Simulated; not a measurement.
## Stress against strain in AgCl

```xyz
4
Lattice="1.8709 -5.5566 0.0000 1.8709 5.5566 0.0000 0.0000 0.0000 3.9240" Properties=species:S:1:pos:R:3 pbc="T T T"
Ag    1.8709    1.1496    2.9430
Ag    1.8709   -1.1496    0.9810
Cl    1.8709   -4.0613    0.9810
Cl    1.8709    4.0613    2.9430
```

Atom numbers follow the list: Ag1, Ag2, Cl3, Cl4.

Structure from Materials Project entry mp-570858 (possibly hypothetical), not relaxed further.

Theory: DFT, PBEsol, all-electron LAPW, scalar-relativistic.

Numerical set-up: a Γ-centred 9×9×8 k mesh, Fermi–Dirac smearing of 0.03 eV, basis error target 1 meV/atom, no spin polarisation.

The strain is applied along the Cartesian axes of the cell as listed (the other components stay zero). Fractional coordinates are held (clamped ions).

σ is the change of stress from the unstrained cell, whose pressure is -2.88 GPa (positive in compression); in σ tension is positive, so slopes are stress–strain coefficients at that pressure.

Only quantities that a quadratic follows smoothly over the whole series are listed; rougher ones are left out.

| εxx = εyy | σzz (GPa) | σxx (GPa) |
| --- | --- | --- |
| -0.0300 | -3.28 | -3.58 |
| -0.0200 | -2.05 | -2.28 |
| 0.0000 | 0.00 | 0.00 |
| 0.0100 | 0.85 | 0.99 |
| 0.0200 | 1.58 | 1.90 |
| 0.0300 | 2.23 | 2.72 |

Question: Fit the series and read off the stiffness at zero strain.

Answer: Least-squares fits y = p0 + p1 x + p2 x² to the rows give σzz (GPa): p1 = 91.5, p2 = -580; σxx (GPa): p1 = 105, p2 = -470. So C13 + C23 = 91 GPa and C11 + C12 = 105 GPa, for these axes.

Question: One run, at εxx = εyy = -0.0100, is withheld. Predict its row.

Answer: The fits give -0.98, -1.10; the run gave -0.96, -1.09.

Timing: 7 timed runs behind this (inputs of 4 atoms) needed 90 s to 1.8 min of wall time each (median 1.7 min), on one thread of various Arm Neoverse and Intel Xeon processors. Launch command: `dft run input.yaml --threads 1 --pin off --max-ram 6144MiB --backend cpu --events-out ev --progress --plain --runs-dir out`. The hosts were shared, so the times are rough. The program was a development build.
